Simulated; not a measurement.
**KPH₂O₄ — electrostatic potentials at the O nuclei**

Cell: a computed structure from the Materials Project (it need not be an observed phase), atoms as given.

Space group Fdd2 (No. 43); a = 10.4796, b = 10.5057, c = 6.8829 Å.

```
site  Wyckoff  site symmetry       x       y       z
   K       8a            ..2  0.5000  0.5000  0.7517
   H      16b              1  0.5642  0.7859  0.6204
   P       8a            ..2  0.5000  0.5000  0.2345
  O9      16b              1  0.2840  0.6334  0.8677
 O13      16b              1  0.3651  0.2838  0.6222
```

One atom of each set is listed; the run and its k-mesh use a cell of 16 atoms with edges of 6.28, 6.27, 7.42 Å.

Computed with an electronic-structure code: DFT, r2SCAN, plane waves and PAW (field gradients read without the response of the frozen cores, which leaves them typically 4 to 6 % off), scalar-relativistic, 500 eV cutoff, Γ-centred 4×4×4 k-points, Fermi–Dirac smearing 0.02 eV.

The potential at a nucleus is that of all electrons and the other nuclei. A higher potential binds the core electrons more strongly, so differences between sites of one element are the initial-state part of core-level shifts.

Question: Rank the O sites by the potential at the nucleus, lowest first, and give each against the lowest.
A. O9: 1 P at 1.51 Å; also 1 H at 1.45 Å, 2 K at 2.78–2.82 Å
B. O13: 1 H at 1.04 Å, 1 P at 1.57 Å, angle 112°; also 2 K at 2.82–2.90 Å

Answer: A (0.00 V), B (1.01 V).

The largest force is 0.3 eV/Å, so the atoms aren't at the calculated equilibrium and relaxing them would move these values.

Timing: the run behind this (16 atoms in its input) took 15 s of wall time on one thread of AMD EPYC 9R45 (Zen 5), with a peak memory of 1.1 GiB. Launch command: `dft run input.yaml --threads 1 --pin off --max-ram 3072MiB --backend cpu --events-out ev --progress --plain --runs-dir out`. The host was shared, so the time is rough. The program was a development build.
